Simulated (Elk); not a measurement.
MoS2, 3 atoms in the cell. The cell holds a slab with vacuum, 3 atoms: a = 3.184 Å, b = 3.184 Å, c = 17.335 Å, α = 90.00°, β = 90.00°, γ = 120.00°. 

| Property | Result |
| --- | --- |
| Program | Elk 11.2.3 (patched build) |
| Task | band structure |
| Functional | LDA |
| Potentials or basis | APW+lo |
| rgkmax | 8 |
| k mesh | 10 × 10 × 2 |
| Occupations | fermi-dirac, width 0.05 eV |
| Spin | no spin polarisation |
| Band path | G-M-K-G-A-L-H-A |
| Local orbitals added to the species files | ["S d"] |
| tasks | [0, 21] |
| Muffin-tin radii | S 1.95, Mo 2.3 bohr |
| gmaxvr | 14 |
| lmaxapw | 10 |
| lmaxo | 10 |
| nrmtscf | 1.5 |
| nempty | 8 |
| epspot | 1e-06 |
| epsengy | 1e-05 |
| maxscl | 120 |
| tforce | yes |

Potentials or basis: APW+lo.

The run is started by

```bash
$ OMP_NUM_THREADS=8 elk
```

Hardware: 8 threads of Arm Neoverse V2, with other jobs on the host.

**Question.** How long does it take, and how much memory?

**Answer.** It took 3 min on 8 threads of Arm Neoverse V2, on a shared host, peak memory 0.81 GiB. Counts: scf iterations 16, k points 44, basis 1073.
